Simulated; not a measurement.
# GdMg3: one input, then a changed one

The cell is COD entry 1523327, as deposited and not checked against the literature; nothing was relaxed.

First run: DFT, PBE, all-electron LAPW, scalar-relativistic.

Command: `dft run input.yaml --threads 1 --pin off --max-ram 6144MiB --backend cpu --events-out ev --progress --plain --runs-dir out` The run took 100 s on 1 thread of Intel(R) Xeon(R) Platinum 8375C CPU @ 2.90GHz (Ice Lake) (shared host), peak memory 0.55 GiB.

```yaml
crystal:
  lattice:
    - [0.0, 3.655, 3.655]
    - [3.655, 0.0, 3.655]
    - [3.655, 3.655, 0.0]
  atoms:
    - { symbol: Gd, position: [0.0, 0.0, 0.0], spin: 7.0 }
    - { symbol: Mg, position: [0.5, 0.5, 0.5] }
    - { symbol: Mg, position: [0.25, 0.25, 0.25] }
    - { symbol: Mg, position: [0.75, 0.75, 0.75] }
magnetization:
  spin_polarized: true
kpoints:
  mp_grid: { grid: [8, 8, 8] }
  band_path:
    path:
      - [0.0, 0.0, 0.0]
      - [0.5, 0.0, 0.5]
      - [0.625, 0.25, 0.625]
      - [0.375, 0.375, 0.75]
      - [0.0, 0.0, 0.0]
      - [0.5, 0.5, 0.5]
      - [0.5, 0.25, 0.75]
      - [0.5, 0.0, 0.5]
    npoints: 14
scf:
  occupations: { method: fermi_dirac, width: 0.08 }
hamiltonian:
  xc: pbe
  pseudopotentials: { kind: all_electron, lapw: { basis_error: 0.001 } }
output:
  forces: true
  stress: true
  eigenvalues: true
  fatbands: true
  populations: true
  dos: { projected: true, de: 0.2, e_range: [-14, 8] }
```

Result: converged; pressure 0.85 GPa; moment 7.13 μB; 14 SCF iterations.

Where the f shell is localised, expect the real compound to differ from this run without U.

No spin–orbit coupling, which matters for the heavy atoms here.

The input is then changed:

```diff
@@ -26,13 +26,13 @@
 scf:
   occupations: { method: fermi_dirac, width: 0.08 }
+  lower_state_search: "off"
 hamiltonian:
-  xc: pbe
+  xc: pbesol
   pseudopotentials: { kind: all_electron, lapw: { basis_error: 0.001 } }
+  hubbard: { sites: [{ species: Gd, l: f, u_eff: 5.0 }], double_counting: fll }
 output:
   forces: true
   stress: true
   eigenvalues: true
-  fatbands: true
   populations: true
-  dos: { projected: true, de: 0.2, e_range: [-14, 8] }
```

Problem. What does the second run give?

Solution. It converged; pressure -0.55 GPa; moment 7.38 μB; 11 SCF iterations.

The results part of its log:

```
SCF 1 converged in 11 iterations: F = -322908.247383 eV  dr2 = 7.64e-8
NSCF: frozen V_eff on 99 k-points
SCF converged after 11 iterations
Magnetization: 7.3769 μB (32.6884 up, 25.3116 down)
Absolute magnetization: 7.4571 μB (∫|ρ↑−ρ↓|)
Spin contamination: 0.0236 ħ² per cell (⟨S²⟩ above its minimum at these occupations)
Per-site moments (μB) at R_I (Å): [(7.303302932191091, 1.7767655393393422), (-0.022342752049274495, 1.388557264325795), (0.012108249770403923, 1.388557264325795), (0.012108249770403923, 1.388557264325795)]
Free energy (F): -322908.247383 eV
Harris-Foulkes:  -322908.247383 eV  (|F-HF|=6.42e-8)
Internal energy: -322908.205904 eV  (E = F + TS)
E sigma→0 (E₀):  -322908.226643 eV
Entropy (-TS):   -0.041479 eV (-10.370 meV/atom)
Fermi energy:    8.505048 eV
--- Per-component energies (eV) ---
  E_band       = -2424.865361
  E_kinetic    = 349568.579490
  E_xc         = -8005.781358
  E_hubbard    = 0.032887  (on-site DFT+U / exact-exchange correction)
  E_vhub       = -17.458446  (the Hubbard potential's part of the band-sum identity)
  E_electrostatic = -664471.036922  (all electrons and nuclei)
  E_smearing   = -0.041479  (= −TS)
  E_closure    = 0.000000  (closes the sum)
  E_atoms      = -322888.401898  (free atoms, spherical and without spin; not in F)
  Σ components = -322908.247383   (vs F -322908.247383, Δ=0.00e0)
  Basis errors (estimates in eV, not in F): energy 3.0e-4 per atom: plane waves 2.9e-4 (1.5e-4 summed), levels above the bands 7.1e-26, relativity 6.4e-8, radial functions 9.2e-6, core shells 3.8e-7; eigenvalues (radial functions only) 2.6e-6; not estimated: angular momenta, meshes, grids; target (lapw.basis_error) 1.0e-3; muffin-tin radii Mg 1.389 Å, Gd 1.777 Å
--- Forces (eV/Å), atoms counted from 1 ---
  atom   1  Gd     0.00000000    -0.00000000    -0.00000000
  atom   2  Mg    -0.00000000     0.00000000     0.00000000
  atom   3  Mg    -0.00000000    -0.00000000     0.00000000
  atom   4  Mg     0.00000000     0.00000000    -0.00000000
  max |Σ_I F_I| component: 2.17e-19 eV/Å
--- Stress (GPa, compression-positive) ---
       -0.551908      -0.000000       0.000000
       -0.000000      -0.551908      -0.000000
        0.000000      -0.000000      -0.551908
  P = ⅓ Tr σ = -0.5519 GPa (-5.519 kbar)
--- Band table (eV; the first three rows and the last of 58) ---
  k-point 0 ↑: bands = ["-135.7138", "-135.7138", "-135.7122", "-135.7122", "-135.7122", "-66.7840", "-66.6940", "-66.6938", "-37.1946", "-33.7295", "-33.7295", "-33.7295", "-33.6451", "-33.6451", "-33.6451", "-33.6417", "-33.6417", "-33.6417", "-14.5541", "-14.5541", "-14.5541", "0.5548", "0.5678", "0.5678", "0.5678", "0.5779", "0.5779", "0.5779", "2.1574", "7.6185", "7.6185", "7.6185", "9.0810", "9.0810", "10.6173", "10.6173", "10.6173", "11.0914", "13.0458"]
  k-point 1 ↑: bands = ["-135.7138", "-135.7138", "-135.7122", "-135.7122", "-135.7122", "-66.7840", "-66.6940", "-66.6938", "-37.1946", "-33.7295", "-33.7295", "-33.7294", "-33.6449", "-33.6449", "-33.6449", "-33.6418", "-33.6417", "-33.6417", "-14.5566", "-14.5545", "-14.5545", "0.5556", "0.5679", "0.5688", "0.5688", "0.5765", "0.5765", "0.5780", "2.3103", "7.2478", "7.6691", "7.6691", "8.8703", "8.8703", "10.1912", "11.0227", "11.0227", "11.5239", "12.8429"]
  k-point 2 ↑: bands = ["-135.7138", "-135.7138", "-135.7122", "-135.7122", "-135.7122", "-66.7840", "-66.6940", "-66.6938", "-37.1946", "-33.7296", "-33.7296", "-33.7294", "-33.6445", "-33.6445", "-33.6443", "-33.6424", "-33.6421", "-33.6421", "-14.5627", "-14.5553", "-14.5553", "0.5574", "0.5680", "0.5705", "0.5705", "0.5735", "0.5735", "0.5781", "2.7573", "6.4104", "7.6819", "7.6819", "8.7891", "8.7891", "9.5923", "11.3929", "11.4797", "11.4797", "12.8644"]
  k-point 28 ↓: bands = ["-129.7595", "-129.7595", "-129.7576", "-129.7576", "-129.7576", "-66.7896", "-66.6927", "-66.6927", "-34.0398", "-33.7365", "-33.7362", "-33.7362", "-33.6440", "-33.6416", "-33.6416", "-33.6402", "-33.6402", "-33.6393", "-12.2442", "-12.2442", "-12.2360", "5.3720", "5.7890", "5.7890", "6.4651", "9.5202", "9.5202", "10.0517", "10.6858", "10.7867", "10.8026", "10.8067", "10.8067", "10.8321", "10.8536", "10.8536", "11.5521", "13.6047", "14.1840"]
Occupation matrices written to <dir>
--- Löwdin populations: 4 sites ---
  site symbol       q [e]    m [muB]
     0     Gd     65.4629     7.4665
     1     Mg     11.0636    -0.0332
     2     Mg     11.1226    -0.0202
     3     Mg     11.1226    -0.0202
  spilling = 0.012282 (of n_electrons = 100.000000)
```
